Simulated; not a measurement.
LuTe, DFT, PBEsol, all-electron PAW with datasets made for the crystal, scalar-relativistic, run on 1 thread of Arm Neoverse V2 on a shared host.

The cell is COD entry 1538178, as deposited and not checked against the literature; nothing was relaxed. The listed cell was then made from it by scaling, straining or moving an atom.

Command: `dft run input.yaml --threads 1 --pin off --max-ram 3072MiB --backend cpu --events-out ev --progress --plain --runs-dir out`

```yaml
crystal:
  lattice:
    - [0.0, 2.9805, 3.010305]
    - [2.9805, 0.0, 3.010305]
    - [2.9805, 2.9805, 0.0]
  atoms:
    - { symbol: Lu, position: [0.0, 0.0, 0.0] }
    - { symbol: Te, position: [0.5, 0.5, 0.5] }
kpoints:
  mp_grid: { grid: [12, 12, 12] }
scf:
  occupations: { method: fermi_dirac, width: 0.03 }
hamiltonian:
  xc: pbesol
  pseudopotentials: { kind: all_electron, datasets: crystal }
output:
  forces: true
  stress: true
  eigenvalues: true
  efg: { contact_densities: true }
```

How large is the problem that the program sets up?

163 irreducible k-points, 749 plane waves at Γ, 22 bands.

About how long does it take, and how much memory does it use?

56 s of wall time for 9 SCF iterations, with a peak of 1.4 GiB. Times on shared machines scatter by tens of per cent.

And the same cell and mesh by PAW (frozen-core files), asked for forces, stress, eigenvalues, efg, on the same hardware?

16 s, peak memory 0.52 GiB.
